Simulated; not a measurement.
NbO₂: enthalpy against pressure

NbO₂, P4_2/mnm, a = 4.963 Å, c = 2.919 Å. The structure is a Materials Project entry; whether it is the stable form wasn't checked. The program: PBE, PAW, 420 eV, Γ-centred 8×8×12 mesh on 6 atoms, Gaussian smearing 0.10 eV; no spin polarisation. Cell and atoms are relaxed at each pressure, and no other structure is tried, so the rows at high pressure may lie past a change of phase. y is the enthalpy over the state at zero pressure; there V0 = 11.983 Å³/atom. The pressures are the targets, met within 0.03 GPa.

```tsv
P (GPa)	y (eV/atom)
-2.0	-0.1502
0.0	0.0000
2.0	0.1490
5.0	0.3701
10.0	?
20.0	1.4402
40.0	2.7921
```

Question: Fit y = c1 P + c2 P² + c3 P³ to the other rows, say what c1 and c2 mean, and predict the missing value.

Answer: Least squares on the rows shown. y = 0.074774 P − 0.00015216 P² + 6.9675×10⁻⁷ P³. Since dH/dP = V, c1 is V0: 0.074774 eV/GPa × 160.2 = 11.979 Å³ against 11.983; c2 = −V0/(2B0) gives B0 = 246 GPa, where a Birch–Murnaghan fit to the volumes of the same runs (not shown) gives 235 GPa: a cubic over this range folds the higher terms into c2. At P = 10.0 the fit asked for gives 0.7332 eV/atom. The run gave 0.7331 eV/atom, so the fit is 0.0001 eV/atom too high, a small miss on the scale of the series.

Spin polarisation was left out, and a magnetic state may lie lower.

Cost: 7 runs of about 7.1 core-minutes in all, on Intel Xeon Platinum 8259CL (Skylake/Cascade Lake) (shared hosts).